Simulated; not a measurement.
# CdCl2: response to strain, part 2 of 2

CdCl2 is deformed so: zz strain of -2 %. What stress and forces result, by LAPW, PAW and all-electron datasets made for the crystal?

DFT PBEsol; a database cell (COD). «Crystal datasets» are all-electron PAW datasets made for this crystal.

## Step 5: All-electron PAW on datasets made for the crystal

The input, input.yaml:

```yaml
crystal:
  lattice:
    - [1.9267278752, 1.1123968574, 5.7028268436]
    - [-1.9267278752, 1.1123968574, 5.7028268436]
    - [0.0, -2.2247937148, 5.7028268436]
  atoms:
    - { symbol: Cd, position: [0.0, 0.0, 0.0] }
    - { symbol: Cl, position: [0.75, 0.75, 0.75] }
    - { symbol: Cl, position: [0.25, 0.25, 0.25] }
kpoints:
  mp_grid: { grid: [8, 8, 8] }
scf:
  occupations: { method: fermi_dirac, width: 0.02 }
hamiltonian:
  xc: pbesol
  pseudopotentials: { kind: all_electron, datasets: crystal }
output:
  forces: true
  stress: true
  eigenvalues: true
  efg: { contact_densities: true }
```

Command:

```
dft run input.yaml --threads 1 --pin off --max-ram 4096MiB --backend cpu --events-out ev --progress --plain --runs-dir out
```

The program printed:

```text
basis.fft_grid_basis auto: the FFT boxes are laid along the combinations [[1, 0, -1], [0, 1, -1], [0, 0, 1]] of the cell's own vectors, 3.853, 3.853 and 6.121 Å long. The dense box has 24×24×36 points. Along the cell's own vectors, as sized, it would have 36×36×36, 2.25 times as many. Of the 12 symmetry operations that the crystal satisfies within crystal.symmetry.tolerance (time reversal apart; of a slab, those that keep its plane) the dense box along the cell's own vectors carries 12, and the one as laid loses 8 of those. basis.fft_grid_basis: typed keeps the cell's own vectors: state it where this run's energies or levels are differenced outside the engine with another run's, or held beside a run that keeps those vectors.
hamiltonian.pseudopotentials.datasets: crystal makes datasets for this crystal and solves the spheres of its atoms anew in each pass: cutoff 260.0 eV, the density's 1040.0 eV; for an error of 0.50 meV an atom under PBE, 1.5 meV for the cell; an energy difference from a run of another recipe may be off by several times the error for the cell, under r2SCAN by more, where some 0.1 meV an atom stays at smaller errors; Cl in spheres of 1.265 Å, 7 of its electrons in bands; Cd in spheres of 1.376 Å, 12 of its electrons in bands, 8 on its site; only band paths and densities of states list, in semicore columns, the levels of the semicore shells that are solved separately: 4s of Cd, 4p of Cd
Cd: output.efg is read without spin–orbit coupling, which moves field gradients at and beside such atoms by some per cent and up to a factor of two; PAW files take it under magnetization.noncollinear and magnetization.spin_orbit
Engine: dft
Pseudopotentials: kind: all_electron
Pseudopotential: Cd, paw, valence charge 20, recommended cutoff 260 eV (normal), Koelling and Harmon's equation, gaussian nucleus
Pseudopotential: Cl, paw, valence charge 7, recommended cutoff 260 eV (normal), Koelling and Harmon's equation, gaussian nucleus
Functional definition: PBEsol
  exchange = pbesol_x
  correlation = pbesol_c
Crystal: 3 atoms, lattice volume = 73.337 Å³
Basis set: ecut = 260 eV, 681 PW (Γ), FFT grids on a1−a3, a2−a3, a3, exchange–correlation on 48×48×72 points (8 copies of the dense FFT grid, shifted against one another)
Bands: 17, of which v1, the nominal top of the filled ones, is band 13 counted from 1 (12 counted from 0)
Symmetry: 12 space group operations
Space group: R-3m (ITA 166), of the structure as read, at distance tolerance 4.2e-5 Å
k-points: 65 of 512
Non-local potential: Cd, projectors of the file, l = 0: 1, l = 1: 1, l = 2: 2
Non-local potential: Cl, projectors of the file, l = 0: 1, l = 1: 1, l = 2: 2
PAW form: soft (Blöchl's): semilocal exchange-correlation on the pseudo side does not see the compensation charge
PAW one-centre angular grid: Cd, 590 points (default); XC on its mesh's 1869 points in the sphere
PAW one-centre angular grid: Cl, 110 points (default); XC on its mesh's 1953 points in the sphere
Initial density: superposition of atomic densities (neutral atoms: chi_scale 0, normalization atom)
Initial wavefunctions: pseudopotential atomic-orbital guess
Functional: x = pbesol(κ = 0.804, μ = 0.12345679012345678), c = pbesol(β = 0.046)
iter 1 solved again at ethr=6.00e-3 eV; its pass at ethr=1.00e-1 eV (dr2=1.56e0 eV) is discarded
SCF iter   1: F=—  HF=-177247.553671 eV  |F-HF|=—  |Δ(HF+E_count)|=         —  Δρ=3.23e-2  dr2=1.66e0  ethr=6.00e-3  ⟨swp⟩=3.3  Hψ=5856  notcnv=0
preconditioner: auto → none  [insulator: Δε(μ)=3.762 eV  Ē_g=12.347 eV  σ=0.020 eV  W_gap=1.00  n_scr=16 (ndim 8)  ℏωp=22.1 eV  f_vac=0.051  D(μ)=0.00/eV (n_scr^D=0)  ε∞_Penn≈4.2]
SCF iter   2: F=—  HF=-177247.092025 eV  |F-HF|=—  |Δ(HF+E_count)|=   4.62e-1  Δρ=1.83e-2  dr2=2.79e-1  ethr=6.00e-3  ⟨swp⟩=3.5  Hψ=3005  notcnv=0  defer=2
SCF iter   3: F=—  HF=-177247.024376 eV  |F-HF|=—  |Δ(HF+E_count)|=   6.76e-2  Δρ=6.91e-3  dr2=2.93e-2  ethr=1.07e-3  ⟨swp⟩=3.2  Hψ=2832  notcnv=0  defer=3
SCF iter   4: F=—  HF=-177247.023330 eV  |F-HF|=—  |Δ(HF+E_count)|=   1.05e-3  Δρ=2.54e-3  dr2=5.80e-3  ethr=1.13e-4  ⟨swp⟩=3.6  Hψ=3315  notcnv=0  defer=9
iter 5 solved again at ethr=4.30e-7 eV; its pass at ethr=2.23e-5 eV (dr2=1.12e-4 eV) is discarded
SCF iter   5: F=—  HF=-177247.023521 eV  |F-HF|=—  |Δ(HF+E_count)|=   1.92e-4  Δρ=4.95e-4  dr2=1.16e-4  ethr=4.30e-7  ⟨swp⟩=2.0  Hψ=5064  notcnv=0  defer=1
SCF iter   6: F=—  HF=-177247.023541 eV  |F-HF|=—  |Δ(HF+E_count)|=   1.98e-5  Δρ=1.59e-4  dr2=9.67e-6  ethr=4.30e-7  ⟨swp⟩=3.0  Hψ=2021  notcnv=0  defer=1
SCF iter   7: F=—  HF=-177247.023544 eV  |F-HF|=—  |Δ(HF+E_count)|=   2.56e-6  Δρ=4.98e-5  dr2=1.41e-6  ethr=3.72e-8  ⟨swp⟩=3.0  Hψ=2191  notcnv=0  defer=1
SCF iter   8: F=-177247.023543 eV  HF=-177247.023544 eV  |F-HF|=6.57e-8  |Δ(HF+E_count)|=   2.41e-7  Δρ=5.98e-6  dr2=3.83e-8  ethr=5.41e-9  ⟨swp⟩=3.0  Hψ=2524  notcnv=0  defer=1
SCF 1 converged in 8 iterations: F = -177247.023542 eV  dr2 = 3.83e-8
  Residual-converged pass: ⟨swp⟩=3.3  Hψ=2698  notcnv=0  max |occ|·‖R‖ = 6.5e-6 eV (tolerance 6.5e-6 eV)  dr2=3.90e-8  dr2_onsite=9.30e-8  max |Δocc| = 0.0e0
SCF converged after 8 iterations
Free energy (F): -177247.023542 eV
Harris-Foulkes:  -177247.023542 eV  (|F-HF|=6.57e-8)
Internal energy: -177247.023542 eV  (E = F + TS)
E sigma→0 (E₀):  -177247.023542 eV
Past the cutoff: the bands carry plane waves up to 1.75 times it, of which those up to 1.5 times it add -0.000174 eV an atom, each by itself; the spheres take 0.000205 eV an atom off the energy for waves past 1.75 times it
By the cutoff:   a pressure is off by up to 0.006 GPa (1.2 times the spheres' own share and the shells' term, over an atom's volume, and 0.004 GPa: a bound that held against runs at twice the plane waves)
Past the cutoffs: a stress includes 0.0007 GPa for waves and charges beyond them, in addition to the slope of what the spheres take
In the spheres:  the bands' charges fall short by 1.8e-6 e at most (sound up to 1e-3), those of shells solved beside the bands by 1.7e-7 e (sound up to 5e-4)
Fermi energy:    6.497448 eV
--- Per-component energies (eV) ---
  The terms above E_closure are by the made datasets' own strengths, without shells solved beside the bands.
--- Forces (eV/Å), atoms counted from 1 ---
  atom   1  Cd     0.00000000    -0.00000000     0.00000000
  atom   2  Cl    -0.00000000     0.00000000    -0.18162215
  atom   3  Cl     0.00000000    -0.00000000     0.18162215
  max |Σ_I F_I| component: 3.55e-30 eV/Å
--- Stress (GPa, compression-positive) ---
       -0.811396       0.000000       0.000000
        0.000000      -0.811396      -0.000000
        0.000000      -0.000000      -0.041118
  P = ⅓ Tr σ = -0.5546 GPa (-5.546 kbar)
  It holds what live shells' own plane waves past their cutoff add
--- PAW observables at the nuclei: V_zz in 10²¹ V/m², potentials from the cell's mean, atoms counted from 1 ---
  atom   1  Cd V_zz =    +2.256749   η = 0.0000   by run symmetry: allowed
            electrostatic potential = -7700.167989 V   contact ρ = 1034310.189059 e/Å³
  atom   2  Cl V_zz =    -3.371287   η = 0.0000   by run symmetry: allowed
            electrostatic potential = -1773.637931 V   contact ρ = 24044.090499 e/Å³
  atom   3  Cl V_zz =    -3.371287   η = 0.0000   by run symmetry: allowed
            electrostatic potential = -1773.637931 V   contact ρ = 24044.090499 e/Å³
--- Band table (eV; the first three rows and the last of 65) ---
  k-point 0: bands = ["-9.0248", "-8.2189", "-1.7733", "-1.7733", "-1.6082", "-1.3301", "-1.3301", "1.6923", "4.1145", "4.1145", "4.5416", "4.5416", "4.6353", "8.1109", "10.7153"]
  k-point 1: bands = ["-8.9525", "-8.2288", "-1.7429", "-1.7198", "-1.5612", "-1.3455", "-1.3322", "1.7266", "3.6377", "4.0023", "4.1455", "4.5075", "4.6698", "8.6559", "11.2241"]
  k-point 2: bands = ["-8.7667", "-8.2553", "-1.6874", "-1.6197", "-1.4258", "-1.3773", "-1.3125", "1.7664", "2.8968", "3.4364", "3.7120", "4.4539", "4.5383", "9.5065", "11.8798"]
  k-point 64: bands = ["-8.8168", "-8.4743", "-1.7683", "-1.7683", "-1.5330", "-1.3296", "-1.3296", "2.3136", "3.3763", "3.9539", "3.9539", "4.6879", "4.6879", "9.3294", "10.8415"]
```

Wall time 12 s (1 thread of Arm Neoverse V1, shared host); peak memory 0.63 GiB.

Read from it: pressure -0.55 GPa; gap on the k mesh 3.28 eV; largest force 0.182 eV/Å; Vzz Cd1 2.26 (η = 0.00), Cl2 -3.37 (η = 0.00) (10²¹ V/m²).

## Step 6: Stress and forces compared

Stress (GPa, compression positive):

```
          method     xx     yy     zz    yz    xz    xy
            LAPW  -0.81  -0.81  -0.04  0.00  0.00  0.00
             PAW  -0.82  -0.82  -0.05  0.00  0.00  0.00
crystal datasets  -0.81  -0.81  -0.04  0.00  0.00  0.00
```

Forces (eV/Å):

```
atom  LAPW x  LAPW y  LAPW z  PAW x  PAW y   PAW z  crystal datasets x  crystal datasets y  crystal datasets z
 Cd1   0.000   0.000   0.000  0.000  0.000   0.000               0.000               0.000               0.000
 Cl2   0.000   0.000  -0.182  0.000  0.000  -0.184               0.000               0.000              -0.182
 Cl3   0.000   0.000   0.182  0.000  0.000   0.184               0.000               0.000               0.182
```

| method | pressure (GPa) | gap on the k mesh (eV) | largest force (eV/Å) | Vzz Cd1 (10²¹ V/m²) | Vzz Cl2 (10²¹ V/m²) | SCF cycles, all passes |
| --- | --- | --- | --- | --- | --- | --- |
| LAPW | -0.56 | 3.28 | 0.182 | – | – | 9 |
| PAW | -0.57 | 3.28 | 0.184 | 2.24 | -3.39 | 7 |
| crystal datasets | -0.55 | 3.28 | 0.182 | 2.26 | -3.37 | 8 |

## Step 7: What came out

What follows sums up all 2 parts.

| quantity | value |
| --- | --- |
| pressure | LAPW -0.56, PAW -0.57, crystal datasets -0.55 GPa |
| largest shear or deviatoric stress (LAPW) | 0.51 GPa |

**Reading.** The largest part of the stress beyond the pressure is 0.51 GPa in size, in the zz component; the atoms are carried along and not relaxed. No run of the undeformed cell stands beside it, so the pressure holds what the given cell had before the change. PAW: stress within 0.01 GPa of LAPW, forces within 2 meV/Å. Crystal datasets: stress within 0.01 GPa of LAPW, forces within 1 meV/Å.
